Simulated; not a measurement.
# ScCl, one cell by several methods

```
CELL_PARAMETERS angstrom
1.73650 1.00257 8.90333
-1.73650 1.00257 8.90333
0.00000 -2.00514 8.90333
ATOMIC_POSITIONS crystal
Sc 0.21370 0.21370 0.21370
Sc 0.78630 0.78630 0.78630
Cl 0.39140 0.39140 0.39140
Cl 0.60860 0.60860 0.60860
```

Atom numbers follow the list: Sc1, Sc2, Cl3, Cl4.

The cell is COD entry 4343683, as deposited and not checked against the literature; nothing was relaxed.

All numbers are computed: DFT, PBE, PAW with the program's default frozen-core files, scalar-relativistic; DFT, PBE, all-electron LAPW, scalar-relativistic.

For PAW: a Γ-centred 10×10×10 k mesh, Fermi–Dirac smearing of 0.02 eV, cutoff 420 eV, no spin polarisation. LAPW targets a basis error of 1 meV/atom. The runs share mesh, smearing and spin set-up. Plane-wave (PAW) pressures include the program's estimate of the Pulay term.

Stress and pressure are positive in compression.

Levels count from the Fermi level.

```csv
quantity,PAW,LAPW
pressure (GPa),1.00,1.01
stress xx (GPa),1.16,1.17
stress zz (GPa),0.67,0.69
"force on Sc1, z (eV/Å)",0.307,0.306
"force on Cl3, z (eV/Å)",0.240,0.239
highest filled level at S0 (eV),-0.061,-0.061
lowest empty level at S0 (eV),2.082,2.082
highest filled level at F (eV),-0.149,-0.149
lowest empty level at F (eV),1.105,1.105
highest filled level at S2 (eV),-0.061,-0.061
lowest empty level at S2 (eV),2.082,2.082
```

Of two timed runs behind this (inputs of 4 atoms), the shorter took 37 s of wall time and the longer 59 s, on one thread of Intel Xeon 6975P-C (Granite Rapids). Launch command: `dft run input.yaml --threads 1 --pin off --max-ram 3072MiB --backend cpu --events-out ev --progress --plain --runs-dir out`. The hosts were shared with other jobs. The program was a development build.
